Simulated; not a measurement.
## Al₂Ru: start and end of a relaxation

A trial structure of Al₂Ru was built thus: random cell by space group and Wyckoff sites (Cmmm, No. 65). Lengths were set from tabulated atomic sizes, so they are only a guess.

POSCAR.start

```
Al Ru
1.0
     1.86622   -3.02902    0.00000
     1.86622    3.02902    0.00000
     0.00000    0.00000    4.09872
Al Ru
2 1
Direct
  0.00000 0.50000 0.50000
  0.50000 0.00000 0.50000
  0.00000 0.00000 0.00000
```

Method: DFT PBE, scalar-relativistic, plane waves, PAW. Cutoff 420 eV, Gaussian smearing, Γ-centred meshes. Cell and atoms relax first on a coarse mesh and then on a finer one. In between, the cell is made exact in the group found at 0.06 Å. In metals the finer mesh still leaves noise of several meV/atom or more. The steps can't lower the symmetry of their start. No spin polarisation in the relaxation; trial moments died out in a coarse test.

POSCAR.end

```
Al Ru
1.0
     4.21755    0.00000    0.00000
     0.00000    4.21755    0.00000
     0.00000    0.00000    2.86133
Al Ru
2 1
Direct
  0.00000 0.50000 0.50000
  0.50000 0.00000 0.50000
  0.00000 0.00000 0.00000
```

The symmetry goes from Cmmm (No. 65) to P4/mmm (No. 123). The volume per atom grows by 9.8 %, from 15.4 to 17.0 Å³. The shortest distance goes from 1.87 Å (Al–Al) to 2.55 Å (Al–Ru). The energy falls by about 3.0 eV/atom (the start's value is from the coarse mesh).

For Al₂Ru, the volume per atom is 16.97 Å³. The density is 5.06 g/cm³. The energy over the elements is −0.49 eV/atom and the gap on the 12×12×16 mesh of the 3-atom cell is 0 eV (a metal).

Energies over the elements count from the elements' standard structures at the same level, with no fitted energy shifts.

The last run used Gaussian smearing of 0.10 eV. A structure relaxed within its symmetry needn't be a true minimum. In all, the 4 runs took 85 s on 1 thread of Intel(R) Xeon(R) Platinum 8259CL CPU @ 2.50GHz (Skylake/Cascade Lake) (shared host). Another cell of Al2Ru relaxed alike, in Fddd (a Materials Project cell), lies 200 meV/atom lower, so this cell isn't the stable form at this level.
